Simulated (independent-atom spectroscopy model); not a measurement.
# Photoelectron survey of NaCuO₂

Material: NaCuO₂, density 4.298 g/cm³ (from a cell in the Crystallography Open Database). Peak areas are calculated for a homogeneous solid (computed cross sections, dipole angular factors, TPP-2M paths, tabulated binding energies of the elements, no chemical shifts). The TPP-2M gap parameter is set to 0, which shortens the paths if the solid is an insulator. Listed are full shells bound by more than 14 eV, with kinetic energy above 150 eV and area above 1 % of the strongest (a doublet is listed only if both partners pass the cuts on binding and kinetic energy, and then whole if its stronger partner passes 1 %); Auger lines and the 2s levels of N, O and F are left out, and shallow levels are bands in real solids.

Conditions: photon energy 1486.7 eV, 54.7° between source and analyser.

```
binding energy (eV)  assignment  relative intensity
               30.5       Na 2p                 2.4
               63.5       Na 2s                 5.1
               75.1    Cu 3p3/2                19.7
               77.3    Cu 3p1/2                10.2
              122.5       Cu 3s                11.3
              532.0        O 1s                52.1
              932.7    Cu 2p3/2               100.0
              952.3    Cu 2p1/2                50.3
             1070.8       Na 1s                43.0
             1096.7       Cu 2s                26.6
```
